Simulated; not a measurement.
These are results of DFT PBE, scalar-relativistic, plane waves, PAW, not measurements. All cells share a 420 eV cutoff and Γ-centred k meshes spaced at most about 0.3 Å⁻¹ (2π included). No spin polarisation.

Each guess is relaxed in cell and atoms at zero pressure, on a coarse mesh first where it starts far from rest and then on a converged one. The steps can't lower the symmetry of the start, but it can rise. Energies are static (0 K, no zero-point motion).

This guess for SnO₂ isn't its lowest structure:

```
Sn O
1.0
     6.14031    0.00000    0.00000
    -3.07015    5.31766    0.00000
     0.00000    0.00000   10.02708
Sn O
4 8
Cartesian
  0.0000 3.5451 9.4004
  3.0702 1.7725 4.3868
  3.0702 1.7725 0.6267
  0.0000 3.5451 5.6402
  -1.5351 2.6588 0.0000
  1.5351 2.6588 0.0000
  3.0702 0.0000 0.0000
  0.0000 3.5451 7.8704
  3.0702 1.7725 2.1567
  3.0702 0.0000 5.0135
  1.5351 2.6588 5.0135
  -1.5351 2.6588 5.0135
```

Task: Where does the relaxation end?

Result: P-3m1 at 27.3 Å³/atom → P6_3/mmc at 29.5 Å³/atom. Conventional cell: a = 6.300 Å, c = 10.287 Å. Sn has 4 O at 1.93 Å; O on a site of symmetry 2/m has 2 Sn at 1.93 Å; around O on a site of symmetry -6m2 lie 2 Sn at 1.93 Å.

```cif
data_structure
_symmetry_space_group_name_H-M 'P6_3/mmc'
_symmetry_Int_Tables_number 194
_cell_length_a 6.2998
_cell_length_b 6.2998
_cell_length_c 10.2869
_cell_angle_alpha 90.000
_cell_angle_beta 90.000
_cell_angle_gamma 120.000
_cell_volume 353.56
loop_
_atom_site_label
_atom_site_type_symbol
_atom_site_symmetry_multiplicity
_atom_site_Wyckoff_symbol
_atom_site_fract_x
_atom_site_fract_y
_atom_site_fract_z
_atom_site_occupancy
Sn1 Sn 4 f 0.33333 0.66667 0.93753 1
O1 O 6 g 0.00000 0.50000 0.00000 1
O2 O 2 d 0.33333 0.66667 0.75000 1
```

Task: Compare it with the lowest SnO₂ structure at this level.

Result: It lies 0.43 eV/atom above the lowest of the 10 forms computed, a structure that the Crystallography Open Database (COD) lists, of the rutile type. Space group P4_2/mnm (No. 136), tetragonal, a = 4.827 Å, c = 3.238 Å. Around Sn lie 6 O at 2.09 Å; around O lie 3 Sn at 2.09 Å. That form has 12.6 Å³/atom and a gap of 0.68 eV on its mesh; the guess's end has 1.42 eV. Counting O atoms around Sn (those within 1.25 times the shortest such distance or 1.15 times the sum of covalent radii), the guess's end has Sn 4 and the lowest form has Sn 6.

Kohn–Sham gaps at this level usually fall short of measured ones. Some candidate types were left out of the draw beforehand, so a known form may be missing.
